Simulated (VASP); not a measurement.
# CuO (Tenorite) (C2/c) in VASP: a series of runs

Runs on CuO (Tenorite). Level: PBE. Tasks: single point.

Program: VASP 6.6.1. These are calculated values, not measurements. Logs are shortened: lines on timing, memory, paths and dates and some standing lists are left out, and cuts for length are marked.

## (1) Starting point

The structure is monoclinic, space group C2/c (No. 15). Conventional cell: a = 4.684 Å, b = 3.423 Å, c = 5.129 Å, α = 90.00°, β = 99.54°, γ = 90.00°. Cu (site symmetry -1) is surrounded by 4 O at 1.95 to 1.96 Å. Around O (site symmetry 2) lie 4 Cu at 1.95 to 1.96 Å.

## (2) Single point, PBE

Contents of INCAR:

```
ALGO = Normal
EDIFF = 1E-6
ENCUT = 520
GGA = PE
ISIF = 2
ISMEAR = 1
LASPH = T
LCHARG = F
LREAL = F
LWAVE = F
NBANDS = 25
NELM = 100
PREC = Accurate
SIGMA = 0.1
```

Contents of KPOINTS:

```
k-points
0
Gamma
  5 5 3
```

Contents of POSCAR:

```
CuO
1.0
    2.3418500000     -1.7113000000      0.0000000000
    2.3418500000      1.7113000000      0.0000000000
   -0.8500274300      0.0000000000      5.0578693900
Cu O
2 2
Direct
    0.0000000000      0.5000000000      0.0000000000
    0.5000000012      0.0000000012      0.5000000010
    0.5815999996      0.4183999996      0.2500000005
    0.4184000008      0.5816000008      0.7500000015
```

Potentials or basis: VASP PAW PBE potentials, release 64 (Cu, O).

Launch:

```sh
cat potpaw_PBE.64/Cu/POTCAR potpaw_PBE.64/O/POTCAR > POTCAR
mpirun -np 1 vasp_std > vasp.out
```

OUTCAR:

```text
EDIFF = 1E-6
   ENCUT = 520
   GGA = PE
   ISIF = 2
   ISMEAR = 1
   LASPH = T
   LREAL = F
   NELM = 100
   PREC = Accurate

 ion  position               nearest neighbor table
   1  0.000  0.500  0.000-   4 1.95   3 1.95   4 1.96   3 1.96
   2  0.500  0.000  0.500-   4 1.95   3 1.95   3 1.96   4 1.96
   3  0.582  0.418  0.250-   1 1.95   2 1.95   2 1.96   1 1.96
   4  0.418  0.582  0.750-   1 1.95   2 1.95   1 1.96   2 1.96

  LATTYP: Found a base centered monoclinic cell.
 ALAT       =     4.6837000000
 B/A-ratio  =     0.7307470589
 C/A-ratio  =     1.0950317048
 COS(beta)  =    -0.1657361236

  Lattice vectors:

 A1 = (   2.3418500000,  -1.7113000000,   0.0000000000)
 A2 = (   2.3418500000,   1.7113000000,   0.0000000000)
 A3 = (  -0.8500274300,   0.0000000000,   5.0578693900)

Analysis of symmetry for initial positions (statically):
=====================================================================
 Subroutine PRICEL returns:
 Original cell was already a primitive cell.

 Routine SETGRP: Setting up the symmetry group for a
 base centered monoclinic supercell.

 Subroutine GETGRP returns: Found  4 space group operations
 (whereof  2 operations were pure point group operations)
 out of a pool of  4 trial point group operations.

The static configuration has the point symmetry S_2 .
 The point group associated with its full space group is C_2h.

Analysis of symmetry for dynamics (positions and initial velocities):
=====================================================================
 Subroutine PRICEL returns:
 Original cell was already a primitive cell.

 Routine SETGRP: Setting up the symmetry group for a
 base centered monoclinic supercell.

 Subroutine GETGRP returns: Found  4 space group operations
 (whereof  2 operations were pure point group operations)
 out of a pool of  4 trial point group operations.

The dynamic configuration has the point symmetry S_2 .
 The point group associated with its full space group is C_2h.

 Subroutine INISYM returns: Found  4 space group operations
 (whereof  2 operations are pure point group operations),
 and found     1 'primitive' translations

[... 91 lines left out ...]
   ISPIN  =      1    spin polarized calculation?
   LNONCOLLINEAR =      F non collinear calculations
   LSORBIT =      F    spin-orbit coupling
   LASPH  =      T    aspherical Exc in radial PAW
   ENCUT  =  520.0 eV  38.22 Ry    6.18 a.u.   5.39  5.39  9.54*2*pi/ulx,y,z
   NELM   =    100;   NELMIN=  2; NELMDL= -5     # of ELM steps
   EDIFF  = 0.1E-05   stopping-criterion for ELM
   LREAL  =      F    real-space projection
   EDIFFG = 0.1E-04   stopping-criterion for IOM
   NSW    =      0    number of steps for IOM
   IBRION =     -1    ionic relax: 0-MD 1-quasi-New 2-CG
   NFREE  =      0    steps in history (QN), initial steepest desc. (CG)
   ISIF   =      2    stress and relaxation
   ISYM   =      2    0-nonsym 1-usesym 2-fastsym
   POTIM  = 0.5000    time-step for ionic-motion
   TEBEG  =    0.0;   TEEND  =   0.0 temperature during run
   PSTRESS=    0.0 pullay stress
   NELECT =      34.0000    total number of electrons
   NUPDOWN=      -1.0000    fix difference up-down
   EMIN   =  10.00;   EMAX   =-10.00  energy-range for DOS
   EFERMI =   0.00;   METHOD = LEGACY
   ISMEAR =     1;   SIGMA  =   0.10  broadening in eV -4-tet -1-fermi 0-gaus
   EFERMI_NEDOS =   21; number of points for ismear=-14 and -15
   IALGO  =     38    algorithm
   IMIX   =      4    mixing-type and parameters
     AMIX     =   0.40;   BMIX     =  1.00
     AMIX_MAG =   1.60;   BMIX_MAG =  1.00
  volume/ion in A,a.u.               =      10.13        68.39
  Fermi-wavevector in a.u.,A,eV,Ry     =   1.543856  2.917465 32.429379  2.383492
  Thomas-Fermi vector in A             =   2.649460
   LORBIT       =      0    0 simple, 1 ext, 2 COOP (PROOUT), +10 PAW based schemes
   GGA     = PE    functional components
   LHFCALC =     F    Hartree Fock is set to
   AEXX    =    0.0000 exact exchange contribution
   IVDW    =     0    specifies the selected vdW correction
   LEPSILON=     F    determine dielectric tensor
   LRPA    =     F    only Hartree local field effects (RPA)
 non-spin polarized calculation
 Methfessel and Paxton  Order N= 1 SIGMA  =   0.10
  energy-cutoff  :      520.00
  volume of cell :       40.54
 maximum number of plane-waves:      1129
 NGX is ok and might be reduce to    24
   NGX = 11   NGY = 11   NGZ = 19

 number of electron      34.0000001 magnetization

 Free energy of the ion-electron system (eV)
  ---------------------------------------------------
  ext. energy  EPLUGINS =         0.00000000
  ---------------------------------------------------
  free energy    TOTEN  =       -19.51558614 eV

  energy without entropy =      -19.51242991  energy(sigma->0) =      -19.51453407

 E-fermi :   5.7056     XC(G=0): -11.9155

 val. band max:        5.6950148008   @ k =   0.4000   0.0000   0.0000
 cond. band min:       5.7449940415   @ k =   0.2000   0.2000   0.3333
 fundamental gap:      0.0499792407
 Fermi energy:         5.7056244216

 k-point     1 :       0.0000    0.0000    0.0000
  band No.  band energies     occupation
      1     -14.2164      2.00000
      2     -12.8895      2.00000
      3      -2.4415      2.00000
      4       0.1586      2.00000
      5       0.5522      2.00000
      6       2.4022      2.00000
[... 661 lines left out ...]
     24      19.8353      0.00000
     25      21.6371      0.00000

------------------------ aborting loop because EDIFF is reached ----------------------------------------

  FORCE on cell =-STRESS in cart. coord.  units (eV):
  Direction    XX          YY          ZZ          XY          YZ          ZX
  --------------------------------------------------------------------------------------
  -------------------------------------------------------------------------------------
  Total        1.5221243      1.7639612      1.5829588      0.0000000      0.0000000     -0.3772216
  in kB       60.1558509     69.7134824     62.5600915      0.0000000      0.0000000    -14.9081684
  external PRESSURE =      64.1431416 kB  Pullay stress =       0.0000000 kB

 VOLUME and BASIS-vectors are now :
 -----------------------------------------------------------------------------
  energy-cutoff  :      520.00
  volume of cell :       40.54
      direct lattice vectors                 reciprocal lattice vectors
     2.341850000 -1.711300000  0.000000000     0.213506416 -0.292175539  0.035881968
     2.341850000  1.711300000  0.000000000     0.213506416  0.292175539  0.035881968
    -0.850027430  0.000000000  5.057869390     0.000000000  0.000000000  0.197711709

 POSITION                                       TOTAL-FORCE (eV/Angst)
 -----------------------------------------------------------------------------------
      1.17092      0.85565      0.00000         0.000000      0.000000      0.000000
      0.74591     -0.85565      2.52893         0.000000      0.000000      0.000000
      2.12934     -0.27928      1.26447        -0.000000      0.205460      0.000000
      1.70433      0.27928      3.79340         0.000000     -0.205460     -0.000000
 -----------------------------------------------------------------------------------
    total drift:                               -0.000001     -0.000002     -0.000011

  FREE ENERGIE OF THE ION-ELECTRON SYSTEM (eV)
  ---------------------------------------------------
  free  energy   TOTEN  =       -19.5155861416 eV

  energy  without entropy=      -19.5124299137  energy(sigma->0) =      -19.51453407
```

OSZICAR:

```text
N       E                     dE             d eps       ncg     rms          rms(c)
DAV:   1     0.287259218544E+03    0.28726E+03   -0.16432E+04  1288   0.217E+03
DAV:   2     0.911037412943E+01   -0.27815E+03   -0.25607E+03  1235   0.393E+02
DAV:   3    -0.244956569762E+02   -0.33606E+02   -0.31892E+02  1442   0.152E+02
DAV:   4    -0.256131963855E+02   -0.11175E+01   -0.11100E+01  1515   0.297E+01
DAV:   5    -0.256363980151E+02   -0.23202E-01   -0.23188E-01  1550   0.376E+00    0.174E+01
DAV:   6    -0.229449613308E+02    0.26914E+01   -0.35342E+01  1738   0.149E+02    0.133E+01
DAV:   7    -0.194528481297E+02    0.34921E+01   -0.97841E+00  1454   0.114E+02    0.259E+00
DAV:   8    -0.195503790983E+02   -0.97531E-01   -0.15081E+00  1284   0.845E+00    0.160E+00
DAV:   9    -0.195193533756E+02    0.31026E-01   -0.56524E-02  2024   0.621E+00    0.487E-01
DAV:  10    -0.195161521768E+02    0.32012E-02   -0.12859E-02  1760   0.167E+00    0.323E-01
DAV:  11    -0.195155292474E+02    0.62293E-03   -0.57819E-03  1849   0.696E-01    0.481E-02
DAV:  12    -0.195155522934E+02   -0.23046E-04   -0.28342E-04  1639   0.190E-01    0.279E-02
DAV:  13    -0.195155873492E+02   -0.35056E-04   -0.36413E-05  1811   0.763E-02    0.851E-03
DAV:  14    -0.195155863064E+02    0.10429E-05   -0.61490E-07  1055   0.319E-02    0.437E-03
DAV:  15    -0.195155861416E+02    0.16481E-06   -0.12575E-06   802   0.138E-02
   1 F= -.19515586E+02 E0= -.19514534E+02  d E =-.315623E-02
```

stdout:

```text
POSCAR found type information on POSCAR CuO
 POSCAR found :  2 types and       4 ions
 scaLAPACK will be used
 LDA part: xc-table for (Slater+PW92), standard interpolation
 POSCAR, INCAR and KPOINTS ok, starting setup
 FFT: planning ... GRIDC
 FFT: planning ... GRID_SOFT
 FFT: planning ... GRID
 WAVECAR not read
 entering main loop
```

Wall time 10 s (1 thread of Intel Xeon 6975P-C (Granite Rapids), shared host); peak memory 0.16 GiB.

Results:

```yaml
Free_energy: -19.5156 eV
Pressure: 6.4 GPa
Largest_force: 0.205 eV/Å
Band_gap_on_the_k_mesh: none (metal or under the smearing width)
```

Forces in eV/Å, atoms in the order of the input:
```
Cu   0.000  0.000  0.000
Cu   0.000  0.000  0.000
O    0.000  0.205  0.000
O    0.000 -0.205  0.000
```

Stress tensor (GPa, compression positive):
```
 6.02  0.00 -1.49
 0.00  6.97  0.00
-1.49  0.00  6.26
```

Caveat: the k mesh is coarse (spacing up to 0.46 Å⁻¹), so the values aren't converged; the run has no spin polarisation; semilocal functionals often make such compounds metallic where correlation or magnetic order opens a gap, which also shifts bond lengths. With open d or f shells a metallic result of PBE can be an artefact of self-interaction; +U or a hybrid may open a gap.

## (3) Single point, PBE

Contents of INCAR:

```
PREC     = Accurate       # precision mode
ENCUT    = 520            # plane-wave cutoff, eV
EDIFF    = 1E-6           # SCF threshold, eV
ISMEAR   = 1              # smearing method
SIGMA    = 0.1            # smearing width, eV
LREAL    = False          # projectors in reciprocal space
LASPH    = True           # aspherical terms in the spheres
NELM     = 100            # most SCF steps
ALGO     = Fast           # electronic algorithm
ISIF     = 2              # what is computed and relaxed
LWAVE    = False          # write WAVECAR
LCHARG   = True           # write CHGCAR
GGA      = PE             # functional
LELF     = True           # ELF
LVHAR    = True         
NBANDS   = 25             # bands
```

Contents of KPOINTS:

```
Automatic mesh
0
Gamma
  10 10 6
```

POSCAR is that of step 2.

Potentials or basis: VASP PAW PBE potentials, release 64 (Cu, O).

Launch:

```sh
cat potpaw_PBE.64/Cu/POTCAR potpaw_PBE.64/O/POTCAR > POTCAR
mpirun -np 1 vasp_std > vasp.out
```

Wall time 69 s (1 thread of Intel Xeon 6975P-C (Granite Rapids), shared host); peak memory 0.26 GiB.

Results (log left out):

```yaml
Free_energy: -19.5222 eV
Pressure: 6.4 GPa
Largest_force: 0.221 eV/Å
Band_gap_on_the_k_mesh: none (metal or under the smearing width)
```

Forces on the atoms (eV/Å):
```
Cu   0.000  0.000  0.000
Cu   0.000  0.000  0.000
O    0.000  0.221  0.000
O    0.000 -0.221  0.000
```

Stress tensor (GPa, compression positive):
```
 6.32  0.00 -1.24
 0.00  7.19  0.00
-1.24  0.00  5.73
```

Levels at points of the mesh, in eV from the Fermi level:
```tsv
k point	band 14	band 15	band 16	band 17	band 18	band 19	band 20	band 21
(0.00, 0.00, 0.00)	-2.23	-2.18	-1.67	0.21	0.94	1.72	6.05	8.17
(0.50, 0.00, 0.00)	-1.61	-1.52	-1.43	0.00	0.25	4.88	6.33	6.96
(0.50, 0.50, 0.00)	-2.14	-1.68	-1.23	-0.67	1.06	3.36	7.12	8.53
(0.00, 0.00, 0.50)	-2.23	-1.52	-1.52	0.24	0.24	3.94	3.94	11.70
(0.50, 0.00, 0.50)	-2.16	-1.74	-1.62	-0.10	0.74	5.13	6.56	8.07
(0.50, 0.50, 0.50)	-1.67	-1.32	-1.32	-0.42	-0.42	5.23	5.23	9.04
```

Caveat: the run has no spin polarisation; semilocal functionals often make such compounds metallic where correlation or magnetic order opens a gap, which also shifts bond lengths. With open d or f shells a metallic result of PBE can be an artefact of self-interaction; +U or a hybrid may open a gap.
